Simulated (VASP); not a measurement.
# SnS2 (Berndtite-2T) (P-3m1) in VASP: further runs

The runs below take SnS2 (Berndtite-2T) through single point, with HSE06.

Program: VASP 6.6.1. These are calculated values, not measurements. Logs are shortened: lines on timing, memory, paths and dates and some standing lists are left out, and cuts for length are marked.

## Step 1: The crystal as given

The structure is trigonal, space group P-3m1 (No. 164). The conventional cell has a = 3.639 Å, b = 3.639 Å, c = 5.868 Å, α = 90.00°, β = 90.00°, γ = 120.00°. Sn (site symmetry -3m) has 6 S at 2.56 Å as nearest neighbours. Around S (site symmetry 3m) lie 3 Sn at 2.56 Å.

## Step 2: Single point, HSE06

File POSCAR:

```
SnS2
1.0
    3.6390000000      0.0000000000      0.0000000000
   -1.8195000000      3.1514664444      0.0000000000
    0.0000000000      0.0000000000      5.8680000000
Sn S
1 2
Direct
    0.0000000000      0.0000000000      0.0000000000
    0.6666666667      0.3333333333      0.7500000000
    0.3333333333      0.6666666667      0.2500000000
```

File INCAR.step1:

```
SYSTEM = SnS2
PREC = Accurate
ENCUT = 400
EDIFF = 1E-5
ISMEAR = 0
SIGMA = 0.01
LREAL = .False.
LASPH = .True.
NELM = 100
ALGO = Normal
ISIF = 2
LWAVE = .True.
NBANDS = 21
NKRED = 1
GGA = PE
```

File INCAR.step2:

```
SYSTEM = SnS2
PREC = Accurate
ENCUT = 400
EDIFF = 1E-6
ISMEAR = 0
SIGMA = 0.01
LREAL = .False.
LASPH = .True.
NELM = 100
ALGO = Normal
ISIF = 2
LWAVE = .False.
LCHARG = .False.
GGA = PE
LHFCALC = .True.
HFSCREEN = 0.2
PRECFOCK = Normal
NBANDS = 21
NKRED = 1
ISTART = 1
```

File KPOINTS:

```
Automatic mesh
0
Gamma
  6 6 3
  0 0 0
```

Potentials or basis: VASP PAW PBE potentials, release 64 (Sn_d, S).

Launch:

```sh
$ cat potpaw_PBE.64/Sn_d/POTCAR potpaw_PBE.64/S/POTCAR > POTCAR
$ cp INCAR.step1 INCAR
$ mpirun -np 1 vasp_std > vasp.out
$ cp INCAR.step2 INCAR
$ mpirun -np 1 vasp_std > vasp.out
```

OUTCAR:

```text
SYSTEM = SnS2
   PREC = Accurate
   ENCUT = 400
   EDIFF = 1E-6
   ISMEAR = 0
   LREAL = .False.
   LASPH = .True.
   NELM = 100
   ISIF = 2
   GGA = PE
   LHFCALC = .True.
   HFSCREEN = 0.2
   PRECFOCK = Normal
   NKRED = 1
   ISTART = 1

 Found     17 irreducible k-points:

 Following reciprocal coordinates:
            Coordinates               Weight
  0.000000  0.000000  0.000000      1.000000
  0.166667  0.000000  0.000000      6.000000
  0.333333  0.000000  0.000000      6.000000
  0.500000  0.000000  0.000000      3.000000
  0.166667  0.166667  0.000000      6.000000
  0.333333  0.166667  0.000000     12.000000
   k-points           NKPTS =     17   k-points in BZ     NKDIM =    108   number of bands    NBANDS=     21
   number of dos      NEDOS =    301   number of ions     NIONS =      3
   total plane-waves  NPLWV =  23040
   dimension x,y,z NGX =    24 NGY =   24 NGZ =   40
   dimension x,y,z NGXF=    48 NGYF=   48 NGZF=   80
   ions per type =               1   2
   NGX,Y,Z   is equivalent  to a cutoff of  10.96, 10.96, 11.33 a.u.
   NGXF,Y,Z  is equivalent  to a cutoff of  21.93, 21.93, 22.66 a.u.
 SYSTEM =  SnS2
   PREC   = accura    normal or accurate (medium, high low for compatibility)
   ISTART =      1    job   : 0-new  1-cont  2-samecut
   ICHARG =      0    charge: 1-file 2-atom 10-const
   ISPIN  =      1    spin polarized calculation?
   LNONCOLLINEAR =      F non collinear calculations
   LSORBIT =      F    spin-orbit coupling
   LASPH  =      T    aspherical Exc in radial PAW
   ENCUT  =  400.0 eV  29.40 Ry    5.42 a.u.   5.93  5.93  9.57*2*pi/ulx,y,z
   NELM   =    100;   NELMIN=  2; NELMDL=  0     # of ELM steps
   EDIFF  = 0.1E-05   stopping-criterion for ELM
   LREAL  =      F    real-space projection
   EDIFFG = 0.1E-04   stopping-criterion for IOM
   NSW    =      0    number of steps for IOM
   IBRION =     -1    ionic relax: 0-MD 1-quasi-New 2-CG
   NFREE  =      0    steps in history (QN), initial steepest desc. (CG)
   ISIF   =      2    stress and relaxation
   ISYM   =      3    0-nonsym 1-usesym 2-fastsym
   POTIM  = 0.5000    time-step for ionic-motion
   TEBEG  =    0.0;   TEEND  =   0.0 temperature during run
   PSTRESS=    0.0 pullay stress
   NELECT =      26.0000    total number of electrons
   NUPDOWN=      -1.0000    fix difference up-down
   EMIN   =  10.00;   EMAX   =-10.00  energy-range for DOS
   EFERMI =   0.00;   METHOD = LEGACY
   ISMEAR =     0;   SIGMA  =   0.01  broadening in eV -4-tet -1-fermi 0-gaus
   EFERMI_NEDOS =   21; number of points for ismear=-14 and -15
   IALGO  =     38    algorithm
   IMIX   =      1    mixing-type and parameters
     AMIX     =   0.40;   BMIX     =  1.00
     AMIX_MAG =   1.60;   BMIX_MAG =  1.00
  volume/ion in A,a.u.               =      22.43       151.38
  Fermi-wavevector in a.u.,A,eV,Ry     =   1.192352  2.253218 19.343434  1.421702
  Thomas-Fermi vector in A             =   2.328392
   LORBIT       =      0    0 simple, 1 ext, 2 COOP (PROOUT), +10 PAW based schemes
   GGA     = PE    functional components
   LHFCALC =     T    Hartree Fock is set to
   PRECFOCK=normal    Normal, Fast or Accurate (Low or Medium for compatibility)
   ENCUT4O =  -1.0   cutoff for four orbital integrals eV
   NKREDX  =     1    reduce k-point grid by
   NKREDY  =     1    reduce k-point grid by
   NKREDZ  =     1    reduce k-point grid by
   AEXX    =    0.2500 exact exchange contribution
   HFSCREEN=    0.2000 screening length (either q_TF or 0.3 A-1)
   HFSCREENC=   0.2000 screening length for correlation (either q_TF or 0.3 A-1)
   ENCUTFOCK=  -1.0 apply spherical cutoff to Coloumb kernel
   IVDW    =     0    specifies the selected vdW correction
   LEPSILON=     F    determine dielectric tensor
   LRPA    =     F    only Hartree local field effects (RPA)
 non-spin polarized calculation
 Gauss-broadening in eV      SIGMA  =   0.01
  energy-cutoff  :      400.00
  volume of cell :       67.30
 maximum number of plane-waves:      1242
  NGX = 18; NGY = 18; NGZ = 30

 number of electron      25.9999997 magnetization

 Free energy of the ion-electron system (eV)
  ---------------------------------------------------
  ext. energy  EPLUGINS =         0.00000000
  ---------------------------------------------------
  free energy    TOTEN  =       -16.22316348 eV

  energy without entropy =      -16.22316348  energy(sigma->0) =      -16.22316348

 E-fermi :   4.2890     XC(G=0):  -8.0049

 val. band max:        4.1331821050   @ k =   0.0000   0.0000   0.0000
 cond. band min:       6.4867160527   @ k =   0.5000   0.0000   0.3333
 fundamental gap:      2.3535339476
 Fermi energy:         4.2889905475

 k-point     1 :       0.0000    0.0000    0.0000
  band No.  band energies     occupation
      1     -18.7322      2.00000
      2     -18.7322      2.00000
      3     -18.6666      2.00000
      4     -18.6404      2.00000
      5     -18.6404      2.00000
      6     -11.0680      2.00000
[... 13 lines left out ...]
     20      14.9205      0.00000
     21      16.1626      0.00000

 k-point     2 :       0.1667    0.0000    0.0000
  band No.  band energies     occupation
      1     -18.7536      2.00000
      2     -18.7194      2.00000
      3     -18.6567      2.00000
      4     -18.6462      2.00000
      5     -18.6360      2.00000
      6     -10.7298      2.00000
[... 13 lines left out ...]
     20      15.2106      0.00000
     21      15.5476      0.00000

 k-point     3 :       0.3333    0.0000    0.0000
  band No.  band energies     occupation
      1     -18.8007      2.00000
      2     -18.7046      2.00000
      3     -18.6698      2.00000
      4     -18.6208      2.00000
      5     -18.6160      2.00000
      6      -9.8088      2.00000
[... 13 lines left out ...]
     20      15.8860      0.00000
     21      16.7170      0.00000

 k-point     4 :       0.5000    0.0000    0.0000
  band No.  band energies     occupation
      1     -18.8249      2.00000
      2     -18.7022      2.00000
      3     -18.6777      2.00000
      4     -18.6060      2.00000
      5     -18.6008      2.00000
      6      -8.9772      2.00000
[... 13 lines left out ...]
     20      16.5444      0.00000
     21      19.0384      0.00000

 k-point     5 :       0.1667    0.1667    0.0000
  band No.  band energies     occupation
      1     -18.7782      2.00000
      2     -18.7169      2.00000
      3     -18.6565      2.00000
      4     -18.6438      2.00000
      5     -18.6169      2.00000
      6     -10.0921      2.00000
[... 13 lines left out ...]
     20      16.2552      0.00000
     21      16.4280      0.00000

 k-point     6 :       0.3333    0.1667    0.0000
  band No.  band energies     occupation
      1     -18.8014      2.00000
      2     -18.7215      2.00000
      3     -18.6633      2.00000
      4     -18.6221      2.00000
      5     -18.6043      2.00000
      6      -9.0765      2.00000
[... 13 lines left out ...]
     20      16.0216      0.00000
     21      17.8730      0.00000

 [... further k-points ...]

------------------------ aborting loop because EDIFF is reached ----------------------------------------

  FORCE on cell =-STRESS in cart. coord.  units (eV):
  Direction    XX          YY          ZZ          XY          YZ          ZX
  --------------------------------------------------------------------------------------
  -------------------------------------------------------------------------------------
  Total        0.4172556      0.4172556      0.2336299     -0.0000000      0.0000000      0.0000000
  in kB        9.9340866      9.9340866      5.5622968     -0.0000000      0.0000000      0.0000000
  external PRESSURE =       8.4768234 kB  Pullay stress =       0.0000000 kB

 VOLUME and BASIS-vectors are now :
 -----------------------------------------------------------------------------
  energy-cutoff  :      400.00
  volume of cell :       67.30
      direct lattice vectors                 reciprocal lattice vectors
     3.639000000  0.000000000  0.000000000     0.274800769  0.158656298  0.000000000
    -1.819500000  3.151466444  0.000000000     0.000000000  0.317312596  0.000000000
     0.000000000  0.000000000  5.868000000     0.000000000  0.000000000  0.170415815

 POSITION                                       TOTAL-FORCE (eV/Angst)
 -----------------------------------------------------------------------------------
      0.00000      0.00000      0.00000         0.000000      0.000000      0.000000
      1.81950      1.05049      4.40100        -0.000000      0.000000      0.263462
     -0.00000      2.10098      1.46700         0.000000     -0.000000     -0.263462
 -----------------------------------------------------------------------------------
    total drift:                                0.000000     -0.000000      0.000001

  FREE ENERGIE OF THE ION-ELECTRON SYSTEM (eV)
  ---------------------------------------------------
  free  energy   TOTEN  =       -16.2231634808 eV

  energy  without entropy=      -16.2231634808  energy(sigma->0) =      -16.22316348
```

Run time: 14 min. Hardware: 1 thread of Intel Xeon 6975P-C (Granite Rapids), shared host; peak memory 0.28 GiB.

The run converged, but some of its settings lie outside the range that counts as converged, so its numbers aren't taken as properties of the crystal.

What came out:

* Free energy: -16.2232 eV
* Pressure: 0.8 GPa
* Largest force: 0.263 eV/Å
* Band gap on the k mesh: 2.35 eV, indirect (least direct gap 2.86 eV)

Caveat: the PAW data sets were made with another functional, which shifts forces and pressure a little; spin-orbit coupling is left out, which moves the levels of the heavy elements; an odd mesh through Γ misses points on the zone boundary, where band edges often lie; this functional lacks dispersion, which binds the layers, so the pressure and a relaxed spacing across them are unreliable.

## Step 3: Single point, HSE06

POSCAR is that of step 2.

INCAR.step1: that of step 2 with these lines changed.

```diff
@@ -2,3 +2,3 @@
 PREC = Accurate
-ENCUT = 400
+ENCUT = 280
 EDIFF = 1E-5
```

INCAR.step2: that of step 2 with these lines changed.

```diff
@@ -2,3 +2,3 @@
 PREC = Accurate
-ENCUT = 400
+ENCUT = 280
 EDIFF = 1E-6
@@ -16,3 +16,3 @@
 HFSCREEN = 0.2
-PRECFOCK = Normal
+PRECFOCK = Fast
 NBANDS = 21
```

File KPOINTS:

```
Automatic mesh
0
Gamma
  5 5 3
  0 0 0
```

Potentials or basis: VASP PAW PBE potentials, release 64 (Sn_d, S).

Launch:

```sh
$ cat potpaw_PBE.64/Sn_d/POTCAR potpaw_PBE.64/S/POTCAR > POTCAR
$ cp INCAR.step1 INCAR
$ mpirun -np 1 vasp_std > vasp.out
$ cp INCAR.step2 INCAR
$ mpirun -np 1 vasp_std > vasp.out
```

It took 2.3 min on 1 thread of Intel Xeon 6975P-C (Granite Rapids), shared host; peak memory 0.23 GiB.

These settings aren't checked as converged: the numbers below hold their error.

Results:

```
Free energy            : -16.1985 eV
Largest force          : 0.268 eV/Å
Band gap on the k mesh : 2.39 eV, indirect (least direct gap 2.90 eV)
```

Caveat: the cutoff is under 1.25 times the usual one of these potentials, so pressure, stress and relaxed cells hold a basis-set (Pulay) error; the PAW data sets were made with another functional, which shifts forces and pressure a little; spin-orbit coupling is left out, which moves the levels of the heavy elements; an odd mesh through Γ misses points on the zone boundary, where band edges often lie; this functional lacks dispersion, which binds the layers, so the pressure and a relaxed spacing across them are unreliable.

## Step 4: For comparison

An earlier run on the cell as given: functional PBEsol; potentials or basis VASP PAW PBE potentials, release 64 (Sn_d, S); cutoff 520 eV; k mesh 8 × 8 × 5; occupations fermi-dirac, width 0.05 eV; no spin polarisation.

* Pressure: 1.1 GPa
* Largest force: 0.099 eV/Å
* Band gap on the k mesh: 1.39 eV, indirect (least direct gap 1.87 eV)
